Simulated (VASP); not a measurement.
Crystal: TiRu.

```
Ti Ru
1.0
     3.08133    0.00000    0.00000
     0.00000    3.08133    0.00000
     0.00000    0.00000    3.08133
Ti Ru
1 1
Direct
  0.50000 0.50000 0.50000
  0.00000 0.00000 0.00000
```

| Quantity | Value |
| --- | --- |
| Program | VASP 6.6.1 |
| Task | relaxation of cell and atoms |
| Functional | LDA |
| Potentials or basis | VASP PAW LDA potentials, release 64 (Ti_sv, Ru_pv) |
| Cutoff | 600 eV |
| k mesh | 14 × 14 × 14 |
| Occupations | gaussian, width 0.1 eV |
| Spin | no spin polarisation |

At the start: pressure -12.6 GPa; volume 14.63 Å³/atom.

Problem. How do energy, volume and symmetry change on relaxing?

Solution. Over 7 steps the energy falls by 33.6 meV/atom and the volume is 13.82 Å³/atom (-5.6 %); space group Pm-3m (No. 221, to 0.05 Å).

The path:
```tsv
step	energy change (eV)	largest force (eV/Å)	pressure (GPa)	volume (Å³)
1	0.0000	0.0000	-12.60	29.26
2	0.2357	0.0000	35.97	24.65
3	-0.0671	0.0000	-0.52	27.69
4	-0.0672	0.0000	-0.09	27.64
5	-0.0672	0.0000	0.20	27.61
6	-0.0672	0.0000	-0.31	27.67
7	-0.0672	0.0000	-0.02	27.63
```

Final structure:
```yaml
crystal:
  lattice:
    - [3.02321, 0.00000, 0.00000]
    - [0.00000, 3.02321, 0.00000]
    - [0.00000, 0.00000, 3.02321]
  atoms:
    - { symbol: Ti, position: [0.50000, 0.50000, 0.50000] }
    - { symbol: Ru, position: [0.00000, 0.00000, 0.00000] }
```

Timing: the LDA cell relaxation behind this (2 atoms in its input) took 3.2 min of wall time on one MPI rank of Intel Xeon Platinum 8559C (Emerald Rapids). Launch command: `mpirun -np 1 vasp_std > vasp.out`. The host was shared with other jobs.
